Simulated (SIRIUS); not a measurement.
# GaAs (Pmm2) in SIRIUS: reference runs

Aim: a first look at GaAs with PBEsol, on the cell as given.

Program: SIRIUS 7.12.0. These are calculated values, not measurements. Logs are shortened: lines on timing, memory, paths and dates and some standing lists are left out, and cuts for length are marked. The log counts tension as positive stress, the text compression.

### Step 1. The structure

Symmetry: Pmm2, No. 25, orthorhombic system. The conventional cell has a = 2.675 Å, b = 5.269 Å, c = 2.822 Å, α = 90.00°, β = 90.00°, γ = 90.00°. Around As (site symmetry mm2) lie 4 As at 2.68 to 2.82 Å and 2 Ga at 2.82 Å. Ga (site symmetry mm2) is surrounded by 4 Ga at 2.68 to 2.82 Å and 2 As at 2.82 Å.

Measurements of this composition are mostly on another form, of space group No. 216.

### Step 2. Single point, PBEsol

The input, sirius.json:

```json
{
  "control": {
    "processing_unit": "cpu",
    "verbosity": 2,
    "num_bands_to_print": 22,
    "print_forces": true,
    "print_stress": true
  },
  "parameters": {
    "electronic_structure_method": "pseudopotential",
    "xc_functionals": ["XC_GGA_X_PBE_SOL", "XC_GGA_C_PBE_SOL"],
    "gk_cutoff": 9.2,
    "pw_cutoff": 18.4,
    "ngridk": [10, 5, 9],
    "shiftk": [0, 0, 0],
    "smearing": "fermi_dirac",
    "smearing_width": 0.0018374661,
    "num_bands": 22,
    "num_mag_dims": 0,
    "num_dft_iter": 100,
    "energy_tol": 1e-08,
    "density_tol": 1e-06
  },
  "iterative_solver": {
    "type": "davidson",
    "min_tolerance": 1e-10
  },
  "mixer": {
    "type": "anderson",
    "beta": 0.7,
    "max_history": 8
  },
  "settings": {
    "tol_ne": 1e-10,
    "pseudo_grid_cutoff": 6.5
  },
  "unit_cell": {
    "lattice_vectors": [
      [5.05513643612, 0.0, 0.0],
      [0.0, 9.957870239741, 0.0],
      [0.0, 0.0, 5.332996096306]
    ],
    "atom_coordinate_units": "lattice",
    "atom_types": ["As", "Ga"],
    "atom_files": {
      "Ga": "Ga.json",
      "As": "As.json"
    },
    "atoms": {
      "As": [
        [0.0, 0.0, 0.000613]
      ],
      "Ga": [
        [0.0, 0.5, 0.649387]
      ]
    }
  }
}
```

Potentials or basis: PseudoDojo 0.4.1 PBEsol standard (scalar relativistic).

Started as:

```
> upf_to_json Ga.upf
> upf_to_json As.upf
> OMP_NUM_THREADS=1 sirius.scf --input=sirius.json --output=out.json --task=0
```

Standard output:

```text
[info] SIRIUS version : 7.12.0
[info] number of MPI ranks           : 1
[info] MPI grid                      : 1 1
[info] maximum number of OMP threads : 1
[fft] FFT context for density and potential
[fft] =====================================
[fft]   comm size                             : 1
[fft]   plane wave cutoff                     : 18.4
[fft]   grid size                             : 32 64 36   total : 73728
[fft]   grid limits                           : -15 16   -31 32   -17 18
[fft]   number of G-vectors within the cutoff : 14137
[fft]   local number of G-vectors             : 14137
[fft]   number of G-shells                    : 3989
[fft] FFT context for coarse grid
[fft] =====================================
[fft]   comm size                             : 1
[fft]   plane wave cutoff                     : 18.4
[fft]   grid size                             : 32 64 36   total : 73728
[fft]   grid limits                           : -15 16   -31 32   -17 18
[fft]   number of G-vectors within the cutoff : 14137
[fft]   local number of G-vectors             : 14137
[fft]   number of G-shells                    : 3989
[unit cell] lattice vectors
[unit cell]   a1 :       5.0551364361      0.0000000000      0.0000000000
[unit cell]   a2 :       0.0000000000      9.9578702397      0.0000000000
[unit cell]   a3 :       0.0000000000      0.0000000000      5.3329960963
[unit cell] reciprocal lattice vectors
[unit cell]   b1 :       1.2429309053      0.0000000000      0.0000000000
[unit cell]   b2 :       0.0000000000      0.6309768209      0.0000000000
[unit cell]   b3 :       0.0000000000      0.0000000000      1.1781717432
[unit cell] unit cell volume :       268.45445163 [a.u.^3]
[unit cell] 1/sqrt(omega)    :         0.06103300
[unit cell] MT volume        :         0.00000000 ( 0.00%)
[unit cell] IT volume        :       268.45445163 (100.00%)
[unit cell] number of atom types : 2
[unit cell] type id : 0 symbol : As mt_radius :  13.410000 num_atoms : 1
[unit cell] type id : 1 symbol : Ga mt_radius :  19.010000 num_atoms : 1
[unit cell] total number of atoms : 2
[unit cell] number of symmetry classes : 2
[unit cell] number of PAW atoms : 0
[unit cell] atom id  type id  class id             position                      vector_field
[unit cell] ------------------------------------------------------------------------------------------
[unit cell]      0        0        0      0.00000   0.00000   0.00061      0.00000   0.00000   0.00000
[unit cell]      1        1        1      0.00000   0.50000   0.64939      0.00000   0.00000   0.00000
[unit cell] atom id         position (Cartesian, a.u.)
[unit cell] ---------------------------------------------
[unit cell]      0       0.000000    0.000000    0.003269
[unit cell]      1       0.000000    4.978935    3.463178
[unit cell] class id : 0 atom id : 0
[unit cell] class id : 1 atom id : 1
[unit cell] minimum bond length:     5.055136
[unit cell] total number of pseudo wave-functions: 18
[sym] space group number   : 25
[sym] international symbol : Pmm2
[sym] Hall symbol          : P 2 -2
[sym] space group transformation matrix :
[sym]   1.0000  0.0000  0.0000
[sym]   0.0000  1.0000  0.0000
[sym]   0.0000  0.0000  1.0000
[sym] space group origin shift :
[sym]   0.0000  0.0000  0.0000
[sym] number of space group operations  : 4
[sym] number of magnetic group operations : 4
[sym] metric tensor error: 0.0000e+00
[sym] rotation matrix error: 1.1102e-16
[sym] symmetry operations
[... 264 lines left out ...]
[diagonalize] iterative solver tolerance (occupied, empty): 1.66567e-07 1.66567e-07
[diagonalize] average number of iterations: 3.07778
[diagonalize] Lowest band energies
[diagonalize] ik:    0   -0.925720   -0.922469   -0.922444   -0.921739   -0.921394   -0.159201   -0.153864   -0.144625   -0.142842   -0.141322   -0.107754    0.113032    0.194368    0.536475    0.601125    0.652011    0.681818    0.765354    0.805444    0.824038    0.845755    0.912139
[diagonalize] ik:    1   -0.925421   -0.922575   -0.922365   -0.921729   -0.921511   -0.157880   -0.153354   -0.144554   -0.143635   -0.141910   -0.100687    0.120284    0.201590    0.524190    0.542732    0.658531    0.689075    0.734705    0.800137    0.842489    0.872116    0.882685
[diagonalize] ik:    2   -0.924709   -0.922853   -0.922089   -0.921817   -0.921703   -0.155199   -0.151388   -0.145682   -0.144359   -0.143438   -0.079610    0.142304    0.222540    0.408263    0.560589    0.612894    0.673910    0.714417    0.754319    0.826692    0.864738    0.932317
[diagonalize] ik:    3   -0.924025   -0.923196   -0.922194   -0.921670   -0.921550   -0.153627   -0.148135   -0.147421   -0.145306   -0.144126   -0.045663    0.179447    0.254579    0.301485    0.499829    0.586915    0.632601    0.721579    0.748768    0.861722    0.896356    0.957626
[diagonalize] ik:    4   -0.923654   -0.923474   -0.922499   -0.921644   -0.920930   -0.152905   -0.150067   -0.146802   -0.143936   -0.143787   -0.004064    0.210411    0.236398    0.290216    0.400097    0.557355    0.613861    0.750717    0.791263    0.902655    0.932744    0.948346
[diagonalize] ...
[diagonalize] ik:   85   -0.924292   -0.923170   -0.922427   -0.921456   -0.921215   -0.154294   -0.150909   -0.145703   -0.143772   -0.143173    0.004259    0.178924    0.200230    0.282417    0.463360    0.554156    0.607341    0.676352    0.739463    0.816380    0.871805    0.932436
[diagonalize] ik:   86   -0.923496   -0.923333   -0.922393   -0.921756   -0.921178   -0.150389   -0.149977   -0.148061   -0.145057   -0.143274    0.025085    0.200130    0.220550    0.303992    0.481931    0.498386    0.576138    0.672555    0.714019    0.742549    0.770958    0.813492
[diagonalize] ik:   87   -0.923898   -0.922351   -0.922176   -0.922125   -0.921102   -0.150898   -0.149762   -0.147331   -0.145610   -0.141715    0.058754    0.234307    0.252592    0.337651    0.393383    0.507443    0.578050    0.607027    0.646750    0.699694    0.739693    0.799735
[diagonalize] ik:   88   -0.924223   -0.922424   -0.922317   -0.921426   -0.920854   -0.153112   -0.149314   -0.149097   -0.144128   -0.138438    0.100707    0.273298    0.294214    0.307542    0.377099    0.468362    0.557179    0.563392    0.617107    0.652702    0.783971    0.807397
[diagonalize] ik:   89   -0.924347   -0.922538   -0.922304   -0.921298   -0.920601   -0.153942   -0.149823   -0.149086   -0.143861   -0.136894    0.127136    0.264968    0.293290    0.328686    0.396556    0.421822    0.530860    0.576003    0.578190    0.672980    0.780032    0.823607
[find] Charges and magnetic moments
[find] --------------------------------------------------------------------------------
[find] total charge          : 28.000000
[find] Energy
[find] --------------------------------------------------------------------------------
[find] valence_eval_sum               :      -9.12074399
[find] <rho|V^{XC}>                   :     -29.34962362
[find] <rho|E^{XC}>                   :     -44.18936016
[find] <mag|B^{XC}>                   :       0.00000000
[find] <rho|V^{H}>                    :      97.81795435
[find] one-electron contribution      :     -77.58907472 (Ha),    -155.17814945 (Ry)
[find] hartree contribution           :      48.90897717
[find] xc contribution                :     -44.18936016
[find] ewald contribution             :    -109.40850503
[find] PAW contribution               :       0.00000000
[find] smearing (-TS)                 :      -0.00029251
[find] SCF correction                 :      -0.00000142
[find] Total energy                   :    -182.27796416 (Ha),    -364.55592832 (Ry)
[find] Free energy (E-TS)             :    -182.27825667 (Ha),    -364.55651333 (Ry)
[find] band gap (eV)                  :       0.00000000
[find] Efermi                         :       0.39485129
[find] iteration : 10, RMS (target) : 6.5207e-07 (1.0000e-06) , energy difference (target) : 6.6276e-09 (1.0000e-08)
[find] bands are converged : true
[find] iterative solver converged : false
[find] converged after 11 SCF iterations!
[find] Charges and magnetic moments
[find] --------------------------------------------------------------------------------
[find] total charge          : 28.000000
[find] Energy
[find] --------------------------------------------------------------------------------
[find] valence_eval_sum               :      -9.12074399
[find] <rho|V^{XC}>                   :     -29.34962362
[find] <rho|E^{XC}>                   :     -44.18936016
[find] <mag|B^{XC}>                   :       0.00000000
[find] <rho|V^{H}>                    :      97.81795435
[find] one-electron contribution      :     -77.58907472 (Ha),    -155.17814945 (Ry)
[find] hartree contribution           :      48.90897717
[find] xc contribution                :     -44.18936016
[find] ewald contribution             :    -109.40850503
[find] PAW contribution               :       0.00000000
[find] smearing (-TS)                 :      -0.00029251
[find] SCF correction                 :      -0.00000142
[find] Total energy                   :    -182.27796416 (Ha),    -364.55592832 (Ry)
[find] Free energy (E-TS)             :    -182.27825667 (Ha),    -364.55651333 (Ry)
[find] band gap (eV)                  :       0.00000000
[find] Efermi                         :       0.39485129
[ground_state] === stress tensor components [kbar] ===
[ground_state] === stress_kin ===
[ground_state] -101327.728215    0.000000    0.000000
[ground_state]     0.000000-101479.344738    0.000000
[ground_state]     0.000000    0.000000-101379.178510
[ground_state] === stress_har ===
[ground_state] -18830.326369    0.000000    0.000000
[ground_state]     0.000000-16619.403755    0.000000
[ground_state]     0.000000    0.000000-18151.601153
[ground_state] === stress_ewald ===
[ground_state] 38269.761027    0.000000    0.000000
[ground_state]     0.00000042022.124308    0.000000
[ground_state]     0.000000    0.00000039613.331692
[ground_state] === stress_vloc ===
[ground_state] -3432.344538    0.000000    0.000000
[ground_state]     0.000000-9287.365510    0.000000
[ground_state]     0.000000    0.000000-5471.369919
[ground_state] === stress_xc ===
[ground_state] -15964.834537    0.000000    0.000000
[ground_state]     0.000000-15963.303806    0.000000
[ground_state]     0.000000    0.000000-15962.875643
[ground_state] === stress_core ===
[ground_state] 27200.427609    0.000000    0.000000
[ground_state]     0.00000027203.931599    0.000000
[ground_state]     0.000000    0.00000027202.530566
[ground_state] === stress_nonloc ===
[ground_state] 74134.706916    0.000000    0.000000
[ground_state]     0.00000074150.087161    0.000000
[ground_state]     0.000000    0.00000074177.542586
[ground_state] === stress_us_nl ===
[ground_state] 74134.706916    0.000000    0.000000
[ground_state]     0.00000074150.087161    0.000000
[ground_state]     0.000000    0.00000074177.542586
[ground_state] === stress_total ===
[ground_state]    49.661892    0.000000    0.000000
[ground_state]     0.000000   26.725260    0.000000
[ground_state]     0.000000    0.000000   28.379618
[ground_state] ==== total Forces in Ha/bohr =====
[ground_state] atom:    0, force:       0.0000000      0.0000000     -0.0013912
[ground_state] atom:    1, force:       0.0000000      0.0000000      0.0013941
[ground_state] ==== ultrasoft contribution from Qij =====
[ground_state] atom:    0, force:       0.0000000      0.0000000      0.0000000
[ground_state] atom:    1, force:       0.0000000      0.0000000      0.0000000
[ground_state] ==== non-local contribution from Beta-projector =====
[ground_state] atom:    0, force:       0.0000000      0.0000000     -0.0168974
[ground_state] atom:    1, force:       0.0000000      0.0000000      0.0218674
[ground_state] ==== contribution from local potential =====
[ground_state] atom:    0, force:       0.0000000      0.0000000     -0.4375846
[ground_state] atom:    1, force:       0.0000000      0.0000000      0.4323997
[ground_state] ==== contribution from core density =====
[ground_state] atom:    0, force:       0.0000000      0.0000000      0.0005607
[ground_state] atom:    1, force:       0.0000000      0.0000000     -0.0003437
[ground_state] ==== Ewald forces from ions =====
[ground_state] atom:    0, force:       0.0000000      0.0000000      0.4525298
[ground_state] atom:    1, force:       0.0000000      0.0000000     -0.4525298
[~DFT_ground_state] local op. applied: 48182
[~DFT_ground_state] evp. work count: 8858.17
[~DFT_ground_state] number of iterative solver steps: 2761
```

Wall time 95 s (1 thread of Intel Xeon Platinum 8375C at 2.90GHz (Ice Lake), shared host); peak memory 0.7 GiB.

Results:

* Free energy: -4960.0440 eV
* Pressure: -3.5 GPa
* Largest force: 0.072 eV/Å
* Band gap on the k mesh: none (metal or under the smearing width)

Forces on the atoms (eV/Å):
```
As   0.000  0.000 -0.072
Ga   0.000  0.000  0.072
```

Stress tensor (GPa, compression positive):
```
-4.97  0.00  0.00
 0.00 -2.67  0.00
 0.00  0.00 -2.84
```
